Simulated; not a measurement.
# ScB2 (P6/mmm): further runs, part 3 of 3

Earlier steps stand in the parts before.

## 6. Band structure, PBEsol+U

Input file input.yaml:

```yaml
crystal:
  lattice:
    - [3.15, 0.0, 0.0]
    - [-1.575, 2.7279800219, 0.0]
    - [0.0, 0.0, 3.52]
  atoms:
    - { symbol: Sc, position: [0.0, 0.0, 0.0] }
    - { symbol: B, position: [0.6666666667, 0.3333333333, 0.5] }
    - { symbol: B, position: [0.3333333333, 0.6666666667, 0.5] }
hamiltonian:
  xc: pbesol
  pseudopotentials: { kind: paw }
  hubbard: { sites: [{ species: Sc, l: d, u_eff: 4.0 }] }
kpoints:
  mp_grid: { grid: [10, 10, 8] }
  band_path:
    path:
      - [[0.0, 0.0, 0.0], [0.5, 0.0, 0.0], [0.3333333333, 0.3333333333, 0.0], [0.0, 0.0, 0.0], [0.0, 0.0, 0.5], [0.5, 0.0, 0.5], [0.3333333333, 0.3333333333, 0.5], [0.0, 0.0, 0.5]]
      - [[0.5, 0.0, 0.5], [0.5, 0.0, 0.0]]
      - [[0.3333333333, 0.3333333333, 0.0], [0.3333333333, 0.3333333333, 0.5]]
    npoints: 14
scf:
  occupations: { method: fermi_dirac, width: 0.05 }
  n_extra_bands: 7
output:
  forces: true
  stress: true
  eigenvalues: true
  fatbands: true
  write_density: true
  write_potential: true
  elf: true
  volumetric_format: npy
```

Potentials or basis: built-in PAW.

Run with:

```console
dft run input.yaml --threads 2 --pin off --max-ram 5632MiB --backend cpu --events-out ev --progress --plain --runs-dir out
```

Wall time 1.5 s (2 threads of AMD EPYC 9R45 (Zen 5), shared host); peak memory 0.43 GiB.

It converged, with:

```
Free energy            : -2416.4870 eV
Pressure               : 0.4 GPa
Band gap on the k mesh : none (metal or under the smearing width)
```

Stress tensor (GPa, compression positive):
```
-0.38  0.00  0.00
 0.00 -0.38  0.00
 0.00  0.00  1.97
```

Levels at the corners of the path, in eV from the Fermi level:
| point | band 5 | band 6 | band 7 | band 8 | band 9 | band 10 | band 11 | band 12 | band 13 | band 14 |
| --- | --- | --- | --- | --- | --- | --- | --- | --- | --- | --- |
| Γ | -12.11 | -2.16 | -1.13 | -1.13 | -0.13 | 4.01 | 4.01 | 4.69 | 4.69 | 5.98 |
| M | -8.19 | -7.92 | -2.36 | -2.09 | -0.24 | 3.06 | 3.38 | 4.95 | 5.30 | 6.49 |
| K | -7.17 | -7.17 | -5.89 | -0.71 | -0.71 | 2.95 | 2.95 | 4.41 | 7.61 | 7.61 |
| Γ | -12.11 | -2.16 | -1.13 | -1.13 | -0.13 | 4.01 | 4.01 | 4.69 | 4.69 | 5.98 |
| A | -10.57 | -6.47 | 0.07 | 0.07 | 1.90 | 1.90 | 2.45 | 2.45 | 3.43 | 6.43 |
| L | -8.39 | -6.62 | -3.19 | -2.37 | -2.32 | 4.57 | 5.02 | 5.11 | 5.62 | 5.94 |
| H | -7.28 | -7.28 | -4.72 | -1.94 | -1.94 | 4.83 | 5.55 | 5.55 | 5.90 | 5.90 |
| A | -10.57 | -6.47 | 0.07 | 0.07 | 1.90 | 1.90 | 2.45 | 2.45 | 3.43 | 6.43 |
| L | -8.39 | -6.62 | -3.19 | -2.37 | -2.32 | 4.57 | 5.02 | 5.11 | 5.62 | 5.94 |
| M | -8.19 | -7.92 | -2.36 | -2.09 | -0.24 | 3.06 | 3.38 | 4.95 | 5.30 | 6.49 |
| K | -7.17 | -7.17 | -5.89 | -0.71 | -0.71 | 2.95 | 2.95 | 4.41 | 7.61 | 7.61 |
| H | -7.28 | -7.28 | -4.72 | -1.94 | -1.94 | 4.83 | 5.55 | 5.55 | 5.90 | 5.90 |

Eigenvalues of the final occupation matrices:
```csv
site,spin,trace,eigenvalues
site 1,1,0.84,0.09 0.18 0.18 0.19 0.19
```

Caveat: U without spin polarisation on a metal has little footing; the PAW data sets come from PBE, with cores solved anew for the run's functional, which leaves a small shift of forces and pressure; the U is typed as a test and isn't derived for this compound.

## 7. Summary

```tsv
level	U	hubbard projectors	double counting	gap on the mesh (eV)	pressure (GPa)
PBEsol	-	-	-	none	-4.9
PBEsol+U	Sc d U = 1 eV	ortho-atomic (the default)	fll (the default)	none	-3.6
PBEsol+U	Sc d U = 2 eV	ortho-atomic (the default)	fll (the default)	none	-2.3
PBEsol+U	Sc d U = 3 eV	ortho-atomic (the default)	fll (the default)	none	-1.0
PBEsol+U	Sc d U = 4 eV	ortho-atomic (the default)	fll (the default)	none	0.4
```

Alike in all rows: task band structure; potentials or basis built-in PAW; no spin polarisation; cell as given; k mesh 10 × 10 × 8; cutoff (eV) 420; smearing fermi-dirac 0.05 eV.

Every run on the cell as given and a fine mesh finds a metal. The pressure there spans -4.9 GPa (PBEsol) to 0.4 GPa (PBEsol+U); a positive pressure means that this level wants a larger cell, a negative one a smaller.

Caveats: the PAW data sets come from PBE, with cores solved anew for the run's functional, which leaves a small shift of forces and pressure; U without spin polarisation on a metal has little footing (some runs); the U is typed as a test and isn't derived for this compound (some runs).

Absolute energies hang on the potentials; compare differences alone.
